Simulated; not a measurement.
## CaBr: distorted cells

The calculation used DFT PBE, scalar-relativistic, plane waves, PAW.

Plane waves to 420 eV, a k mesh through Γ of 12×12×8 on the computed 2-atom cell and Gaussian smearing (0.10 eV); no spin polarisation.

Reference cell:

```yaml
crystal:
  lattice:
    - [3.91702, 0.00000, 0.00000]
    - [-1.95851, 3.39224, 0.00000]
    - [0.00000, 0.00000, 4.34103]
  atoms:
    - { symbol: Ca, position: [0.00000, 0.00000, 0.00000] }
    - { symbol: Br, position: [0.33333, 0.66667, 0.50000] }
```

Each variant moves atoms of this cell by the vectors given, if any (Å), and then applies a symmetric strain (tensor components, Cartesian axes). The reference cell isn't relaxed at this level. Energies are per atom at zero smearing, counted from the lowest variant. Pressure is positive in compression.

1. strain (xx yy zz yz xz xy, %) -2.13 -2.13 6.87 0.00 0.00 0.00; moves: Ca1 (0.000, 0.000, 0.030); Br2 (0.000, 0.000, -0.030)
2. no strain; moves: Ca1 (0.042, -0.015, -0.003)
3. strain (xx yy zz yz xz xy, %) -1.35 1.52 1.25 -4.00 2.31 -2.48; moves: Ca1 (0.087, 0.050, 0.000); Br2 (-0.087, -0.050, 0.000)
4. no strain; moves: Br2 (0.000, 0.225, 0.000)

```
result  ΔE (meV/atom) P (GPa) largest force (eV/Å)
     A            9.7     0.67                  0.17
     B            0.0     0.35                  0.05
     C           21.5     0.59                  0.17
     D           15.2    -0.09                  0.05
```

Task: Which variant gave which result?

Result: A is 4, B is 2, C is 3, D is 1.

Spin polarisation was left out, and a magnetic state may lie lower.

Timing: 4 timed runs behind this (PBE single point; inputs of 2 atoms) took 16 to 78 s of wall time each, on one thread (processor not recorded). Launch command: `dft run input.yaml --threads 1 --pin off --max-ram 1331MiB --backend cpu --events-out ev --progress --plain --runs-dir out`. The program was a development build.
